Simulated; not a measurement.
Debugging a scan of one input key of LiHPd, space group P4/mmm (unnamed code through its Python package).

The cells in order, each with its output:

```python
from dataclasses import dataclass

import dft as az
```

```python
@dataclass(frozen=True)
class Settings:
    xc: str = "lda"
    filling: str = "gaussian"
    smearing_width: float = 1.0
    k_density: float = 3.1
    ecut: int = 510
    max_scf: int = 50
```

```python
settings = Settings()

cell = (
    az.Lattice.from_parameters(2.779467, 2.779467, 3.904315, alpha=90.0, beta=90.0, gamma=90.0)
    .atom("Li", [0.5, 0.5, 0.5])
    .atom("H", [0.5, 0.5, 0.0])
    .atom("Pd", [0.0, 0.0, 0.0])
)

cell.resolved().sites[-1]
```

    Site(symbol='Pd', position=(0.0, 0.0, 0.0), moment=None, axis=None, held=None, saved=None)

```python
model = (
    cell.calculation()
    .functional(settings.xc)
    .occupations(settings.filling, width=settings.smearing_width)
    .kpoints(density=settings.k_density)
    .basis(settings.ecut)
    .scf(max_iterations=settings.max_scf)
    .band_table()
)
typed = model.input()
rows = []
for value in [4, 6, 9]:
    edited = typed.set(az.key.basis.ecutrho_ratio, value)
    r = az.Session.from_dict(edited).plan().execute().report
    rows.append((value, r["free_energy_ev"], r["n_iterations"], len(r["eigenvalues_ev"][0]) if "eigenvalues_ev" in r else 0))
for row in rows:
    print("; ".join(f"{name} = {round(v, 4) if isinstance(v, float) else v}" for name, v in zip(["density ratio", "F eV", "iterations", "bands listed"], row)))
print(edited.to_yaml())
```

    density ratio = 4; F eV = -7063.3535; iterations = 6; bands listed = 16
    density ratio = 6; F eV = -7063.3535; iterations = 6; bands listed = 16
    density ratio = 9; F eV = -7063.3535; iterations = 6; bands listed = 16
    crystal:
      lattice:
        a: 2.779467
        b: 2.779467
        c: 3.904315
        alpha: 90.0
        beta: 90.0
        gamma: 90.0
      atoms:
        - { symbol: Li, position: [0.5, 0.5, 0.5] }
        - { symbol: H, position: [0.5, 0.5, 0.0] }
        - { symbol: Pd, position: [0.0, 0.0, 0.0] }
    basis:
      ecutwfc: 510.0
      ecutrho_ratio: 9
    kpoints:
      mp_grid:
        kspacing: 0.3225806451612903
    hamiltonian:
      xc: lda
    scf:
      max_iter: 50
      occupations:
        method: gaussian
        width: 1.0
    output:
      eigenvalues: true

No error stopped it. What is wrong with the input all the same?

The fault: the smearing width is far too large. Mended:

```diff
--- before
+++ after
@@
     xc: str = "lda"
-    filling: str = "gaussian"
-    smearing_width: float = 1.0
     k_density: float = 3.1
@@
     .functional(settings.xc)
-    .occupations(settings.filling, width=settings.smearing_width)
+    .occupations(az.OccupationsMethod.FERMI_DIRAC)
     .kpoints(density=settings.k_density)
```

The cells in order, each with its output:

(earlier cells as before)

**Cell 2**
```python
@dataclass(frozen=True)
class Settings:
    xc: str = "lda"
    k_density: float = 3.1
    ecut: int = 510
    max_scf: int = 50
```

**Cell 3**
```python
settings = Settings()

cell = (
    az.Lattice.from_parameters(2.779467, 2.779467, 3.904315, alpha=90.0, beta=90.0, gamma=90.0)
    .atom("Li", [0.5, 0.5, 0.5])
    .atom("H", [0.5, 0.5, 0.0])
    .atom("Pd", [0.0, 0.0, 0.0])
)

cell.resolved().sites[-1]
```
Output:
```text
Site(symbol='Pd', position=(0.0, 0.0, 0.0), moment=None, axis=None, held=None, saved=None)
```

**Cell 4**
```python
model = (
    cell.calculation()
    .functional(settings.xc)
    .occupations(az.OccupationsMethod.FERMI_DIRAC)
    .kpoints(density=settings.k_density)
    .basis(settings.ecut)
    .scf(max_iterations=settings.max_scf)
    .band_table()
)
typed = model.input()
rows = []
for value in [4, 6, 9]:
    edited = typed.set(az.key.basis.ecutrho_ratio, value)
    r = az.Session.from_dict(edited).plan().execute().report
    rows.append((value, r["free_energy_ev"], r["n_iterations"], len(r["eigenvalues_ev"][0]) if "eigenvalues_ev" in r else 0))
for row in rows:
    print("; ".join(f"{name} = {round(v, 4) if isinstance(v, float) else v}" for name, v in zip(["density ratio", "F eV", "iterations", "bands listed"], row)))
print(edited.to_yaml())
```
Output:
```text
density ratio = 4; F eV = -7063.2481; iterations = 6; bands listed = 15
density ratio = 6; F eV = -7063.2481; iterations = 6; bands listed = 15
density ratio = 9; F eV = -7063.2481; iterations = 6; bands listed = 15
crystal:
  lattice:
    a: 2.779467
    b: 2.779467
    c: 3.904315
    alpha: 90.0
    beta: 90.0
    gamma: 90.0
  atoms:
    - { symbol: Li, position: [0.5, 0.5, 0.5] }
    - { symbol: H, position: [0.5, 0.5, 0.0] }
    - { symbol: Pd, position: [0.0, 0.0, 0.0] }
basis:
  ecutwfc: 510.0
  ecutrho_ratio: 9
kpoints:
  mp_grid:
    kspacing: 0.3225806451612903
hamiltonian:
  xc: lda
scf:
  max_iter: 50
  occupations:
    method: fermi_dirac
output:
  eigenvalues: true
```

Caveats:
- Absolute energies stand on the zero of these potentials, so only differences at equal settings mean something. A total without «per atom» is that of the cell as typed.
- The mesh is modest for a metal, so energies can be off by several to tens of meV an atom and pressures by half a GPa or more; differences at equal mesh fare better.
- The structure comes from a database of computed cells and needn't be a stable or known phase.
- Finished in 4.9 s on 1 thread of Arm Neoverse V1, on a shared host, peak memory 0.38 GiB.

(Lines on the test bed's own set-up are left out of the output.)
